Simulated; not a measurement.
## A run on ZrO2

```yaml
crystal:
  lattice:
    - [5.1487, 0.0, 0.0]
    - [0.0, 5.2023, 0.0]
    - [-0.8477618041, 0.0, 5.2551587544]
  atoms:
    - { symbol: Zr, position: [0.2766018026, 0.0421425314, 0.209720613] }
    - { symbol: Zr, position: [0.7233981974, 0.5421425314, 0.290279387] }
    - { symbol: Zr, position: [0.7233981974, 0.9578574686, 0.790279387] }
    - { symbol: Zr, position: [0.2766018026, 0.4578574686, 0.709720613] }
    - { symbol: O, position: [0.4481888668, 0.7575908176, 0.4788686661] }
    - { symbol: O, position: [0.5518111332, 0.2575908176, 0.0211313339] }
    - { symbol: O, position: [0.5518111332, 0.2424091824, 0.5211313339] }
    - { symbol: O, position: [0.4481888668, 0.7424091824, 0.9788686661] }
    - { symbol: O, position: [0.0701800606, 0.3353341808, 0.3421749249] }
    - { symbol: O, position: [0.9298199394, 0.8353341808, 0.1578250751] }
    - { symbol: O, position: [0.9298199394, 0.6646658192, 0.6578250751] }
    - { symbol: O, position: [0.0701800606, 0.1646658192, 0.8421749249] }
kpoints:
  mp_grid: { grid: [4, 4, 4] }
scf:
  occupations: { method: fermi_dirac, width: 0.02 }
  max_iter: 1
hamiltonian:
  xc: pbe
  pseudopotentials: { kind: paw, frozen_core: stored }
output:
  forces: true
  stress: true
  populations: true
  efg: { quadrupole_moments_barn: { Zr: -0.176, O: -0.02558 } }
```

```sh
dft run input.yaml --threads 1 --pin off --max-ram 3072MiB --backend cpu --events-out ev --progress --plain --runs-dir out
```

(1) What happens when this input is run?

Answers

(1) The calculation stopped without meeting its thresholds. The input holds a cap of too few SCF iterations. The program says:

```
Error: did not converge after 1 iterations: dr2 = 5.74e-3 (threshold 1.00e-7), under the density mixer `msr1`, which `scf.mixing.algorithm: auto` chose by the deck's other keys (type `scf.mixing.algorithm: msr1` to keep it); raise `scf.max_iter`, which need not help a stalled SCF, or adjust the mixing (`scf.mixing`) or, under a smearing, its width (`scf.occupations.width`, in either direction: another width is another result) …
```

```
SCF iter   1: F=—  HF=-21296.081235 eV  |F-HF|=—  |Δ(HF+E_count)|=         —  Δρ=3.49e-3  dr2=5.74e-3  ethr=1.77e-3  ⟨swp⟩=7.1  Hψ=16544  notcnv=0
```

Against a sound input the change was `scf.max_iter`: not typed → 1.

With the sound settings the run converges and gives V_zz (10²¹ V/m²) Zr 5.35 (η 0.13), O5 1.11 (η 0.75), O9 1.07 (η 0.81); a site carries the number of its first atom in the input. These hold for the positions as typed, which a relaxation reached. At this cell the principal stresses reach 6 GPa in size with PBE, which can matter for small gradients. Without spin–orbit coupling (the program notes it for Zr) the gradients can shift by some per cent, and by up to a factor of two, as the program warns.

Of two timed runs behind this (inputs of 12 atoms; 1 unconverged or failed), the shorter lasted 3.7 s of wall time and the longer 39 s, on one thread of AMD EPYC 9R14 (Zen 4). The hosts were shared with other jobs. The program was a development build.
